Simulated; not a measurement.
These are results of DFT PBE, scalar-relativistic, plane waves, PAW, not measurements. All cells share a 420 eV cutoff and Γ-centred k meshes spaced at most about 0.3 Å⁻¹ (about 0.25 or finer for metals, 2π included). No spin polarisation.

These are static total energies at zero pressure.

Two relaxed structures of HfOs:

A.

```
CELL_PARAMETERS angstrom
4.24607 0.00000 0.00000
-2.12304 3.67721 0.00000
0.00000 0.00000 6.43025
ATOMIC_POSITIONS crystal
Hf 0.00000 0.00000 0.25952
Hf 0.00000 0.00000 0.74048
Os 0.33333 0.66667 0.50000
Os 0.66667 0.33333 0.50000
```

B.

```
CELL_PARAMETERS angstrom
0.00000 2.69880 2.69880
2.69880 0.00000 2.69880
2.69880 2.69880 0.00000
ATOMIC_POSITIONS crystal
Hf 0.00000 0.00000 0.00000
Os 0.50000 0.50000 0.50000
```

Task: Which would you expect to be lower, and how large is the difference?

Result: B is lower, by 78 meV/atom. A has space group P6/mmm (No. 191), 25.1 Å³/atom and no gap on its mesh; B has the rock salt type, space group Fm-3m (No. 225), 19.7 Å³/atom and no gap. Counting all near atoms (those within 1.25 times the shortest distance at each site; a plus sign parts nearer from farther groups), A has Hf 8, Os 3+6 and B has Hf 6, Os 6. The denser one is the lower, and pressure would at first widen the difference. Even the lower one lies +0.36 eV/atom against the reference forms of the elements (uncorrected), so neither is stable at this level. In A, around Hf lie 6 Os at 2.90 Å, 1 Hf at 3.09 Å and 1 Hf at 3.34 Å; Os is surrounded by 3 Os at 2.45 Å and 6 Hf at 2.90 Å. In B, Hf is surrounded by 6 Os at 2.70 Å and 12 Hf at 3.82 Å; around Os lie 6 Hf at 2.70 Å. Both come from invented guesses. The lowest form computed isn't among them: it has the caesium chloride type, space group Pm-3m (No. 221), 17.3 Å³/atom, is reached from a cell as deposited in COD and lies 1.02 eV/atom below the best shown.

Spin–orbit coupling, which can matter for Hf and Os, is left out. Cells relaxed within their symmetry can be saddle points. Some candidate types were left out of the draw beforehand, so a known form may be missing.
